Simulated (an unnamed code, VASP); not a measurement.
# Cross-check of Hf32O65 (start site: O_i (6-fold void)) between VASP and the unnamed code, part 2 of 2

Aim: how closely do two programs agree when they are given the same cell, functional and k mesh? Of the first pair: The structure shown is the start of the unnamed-code relaxation below; VASP solves that cell, so the two are compared at the walk's first step.

VASP 6.6.1 and the unnamed code.

So far. Step 3 (VASP: single point, r2SCAN, start cell, pair 1): The run ends at a pressure of -1.24 GPa, with forces up to 4.3 eV/Å.

## (6) VASP: single point, r2SCAN, relaxed atoms in a fixed cell, pair 2

Level of this step: r2SCAN; plane waves and PAW (Hf_pv, O) (VASP).

The same cell, functional and mesh now go to VASP, with its own data sets.

INCAR

```
SYSTEM = Hf32O65
PREC = Accurate
ENCUT = 580
EDIFF = 1E-06
NELM = 120
ISMEAR = 0
SIGMA = 0.01
LREAL = Auto
ALGO = Normal
METAGGA = R2SCAN
LASPH = .TRUE.
NBANDS = 422
LORBIT = 11
LWAVE = .FALSE.
LCHARG = .FALSE.
ISIF = 2
GGA_COMPAT = .FALSE.
EFERMI = MIDGAP
LMIXTAU = .TRUE.
```

POSCAR

```
Hf32O65
1.0
   10.2294504800      0.0000000000      0.0087819200
    0.0000000000     10.3626286800      0.0000000000
   -1.7504376000      0.0000000000     10.4476751400
Hf O
32 65
Direct
    0.1362000000      0.2271800000      0.3536600000
    0.3624900000      0.4755300000      0.3931300000
    0.3593500000      0.2630800000      0.1518900000
    0.1366800000      0.0180400000      0.1024400000
    0.1381700000      0.2266700000      0.8535400000
    0.3590000000      0.4766800000      0.8912400000
    0.3619700000      0.2696100000      0.6422100000
[... 4 atom lines left out ...]
    0.1404100000      0.5192500000      0.1022800000
[... 1 atom line left out ...]
    0.3621500000      0.9782600000      0.8946500000
[... 2 atom lines left out ...]
    0.6383400000      0.2239300000      0.3556900000
[... 1 atom line left out ...]
    0.8618600000      0.2696000000      0.1440400000
    0.6381700000      0.0197300000      0.1040900000
    0.6379200000      0.2286400000      0.8513400000
[... 6 atom lines left out ...]
    0.6392700000      0.5209800000      0.1048200000
[... 5 atom lines left out ...]
    0.2745700000      0.1181200000      0.2595600000
    0.2741000000      0.1276700000      0.0105300000
    0.2207600000      0.3752300000      0.2399700000
    0.0343700000      0.1646800000      0.1712400000
    0.4402100000      0.4619800000      0.1292500000
    0.4613600000      0.3202800000      0.3356300000
[... 1 atom line left out ...]
    0.2276200000      0.3705000000      0.9887900000
    0.2763200000      0.1200000000      0.7599200000
[... 1 atom line left out ...]
    0.2234300000      0.3768000000      0.7380100000
[... 1 atom line left out ...]
    0.4644200000      0.4161000000      0.5742800000
    0.4671400000      0.3370400000      0.8157600000
    0.0335700000      0.0815300000      0.9209600000
[... 2 atom lines left out ...]
    0.2734300000      0.6321700000      0.0055900000
[... 2 atom lines left out ...]
    0.4635100000      0.9177600000      0.0760500000
[... 2 atom lines left out ...]
    0.2230500000      0.8719800000      0.9870900000
    0.2759400000      0.6181500000      0.7578000000
[... 1 atom line left out ...]
    0.2240600000      0.8766200000      0.7376400000
[... 2 atom lines left out ...]
    0.4645300000      0.8312600000      0.8272300000
[... 2 atom lines left out ...]
    0.7768400000      0.1198100000      0.2601400000
    0.7751700000      0.1271100000      0.0101600000
    0.7205700000      0.3761100000      0.2372300000
    0.5322200000      0.1568300000      0.1793600000
[... 2 atom lines left out ...]
    0.5362600000      0.0767600000      0.4233400000
    0.7284100000      0.3700700000      0.9865000000
    0.7754900000      0.1193600000      0.7602400000
[... 1 atom line left out ...]
    0.7250000000      0.3771000000      0.7366100000
    0.5346500000      0.1638600000      0.6700900000
[... 2 atom lines left out ...]
    0.5335200000      0.0858400000      0.9227000000
[... 3 atom lines left out ...]
    0.7258000000      0.8784000000      0.2394900000
    0.5439700000      0.6792900000      0.1670800000
[... 3 atom lines left out ...]
    0.7227200000      0.8689800000      0.9884400000
[... 6 atom lines left out ...]
    0.5321000000      0.5803800000      0.9253700000
    0.4867100000      0.3661100000      0.0431800000
```

KPOINTS

```
Automatic mesh
0
Gamma
1 1 1
0 0 0
```

The projector-augmented-wave data sets are Hf_pv and O (PBE family, release 64).

Launch:

```bash
export OMP_NUM_THREADS=3
mpirun -np 1 vasp_gam
```

What it wrote:

```text
[banner, memory and clock lines left out]
running    1 mpi-ranks, on    1 nodes
[...]
Offloading initialized ...    1 GPUs detected
[...]
[... a notice as in an earlier step ...]

 LDA part: xc-table for (None), standard interpolation
 POSCAR, INCAR and KPOINTS ok, starting setup
[...]
entering main loop
       N       E                     dE             d eps       ncg     rms          rms(c)
DAV:   1     0.722308863282E+04    0.72231E+04   -0.49537E+05   844   0.200E+03
DAV:   2    -0.161500290705E+04   -0.88381E+04   -0.84674E+04  1122   0.553E+02
DAV:   3    -0.255936133695E+04   -0.94436E+03   -0.93599E+03   968   0.157E+02
DAV:   4    -0.258510423691E+04   -0.25743E+02   -0.25663E+02   976   0.271E+01
[...]
DAV:  16    -0.220579293174E+04   -0.98888E-05   -0.58496E-05   840   0.136E-02    0.245E-02
DAV:  17    -0.220579292909E+04    0.26582E-05   -0.37961E-06   792   0.455E-03    0.868E-03
DAV:  18    -0.220579292901E+04    0.72840E-07   -0.13679E-06   520   0.229E-03
   1 F= -.22057929E+04 E0= -.22057929E+04  d E =0.000000E+00
```

OUTCAR, selected parts (step 6):

```text
  FREE ENERGIE OF THE ION-ELECTRON SYSTEM (eV)
  ---------------------------------------------------
  free  energy   TOTEN  =     -2205.7929290128 eV

  energy  without entropy=    -2205.7929290128  energy(sigma->0) =    -2205.79292901
```

The run ends at a pressure of -3.02 GPa, with forces up to 0.30 eV/Å.

## (7) Side by side

What differs besides the data sets and the points named for the pairs above, as far as they apply: the data sets hold 1222 valence electrons in the unnamed code (on its PAW soft_1 files) and 710 in VASP. Total energies have different zeros and are not compared.

Both answers:

```tsv
quantity	unnamed code	VASP	difference
gap on the k mesh (eV)	4.540	4.509	+0.031
```

A gap on the mesh is an upper bound, since the band edges may lie between its points; neither run holds spin-orbit coupling, which can move the band edges of a compound of Hf.

## (8) Summary of results

```json
{
  "r.m.s. force difference (single point, r2SCAN, start cell, pair 1)": "5.5 % of the r.m.s. force",
  "difference in gap on the k mesh (single point, r2SCAN, relaxed atoms in a fixed cell, pair 2)": "0.031 eV"
}
```

In words: The r.m.s. force difference is 5.5 % of the r.m.s. force (single point, r2SCAN, start cell, pair 1), beyond the 3 % picked in this series as the mark of a large difference. The data sets hold unlike numbers of valence electrons (1222 in the unnamed code and 710 in VASP), so part of the differences may come from the potentials. What causes the difference of the single point, r2SCAN, start cell, pair 1 pair stays open here. How closely two codes agree says nothing of how well the functional describes the real material.

[Lines on the potential files, build, host, timing and source positions are cut from VASP's logs without a mark.]

[Logs are printed without paths, hosts, clocks, repeated set-up lines and the standing remarks that a program may print on its own settings, such as how far it seeks lower states.]

[Hosts, paths, dates, database ids (printed as entryN), source tags and the programs' standing remarks are cut or masked in the printed files.]

[VASP runs that did not converge can be left out without a line of their own.]
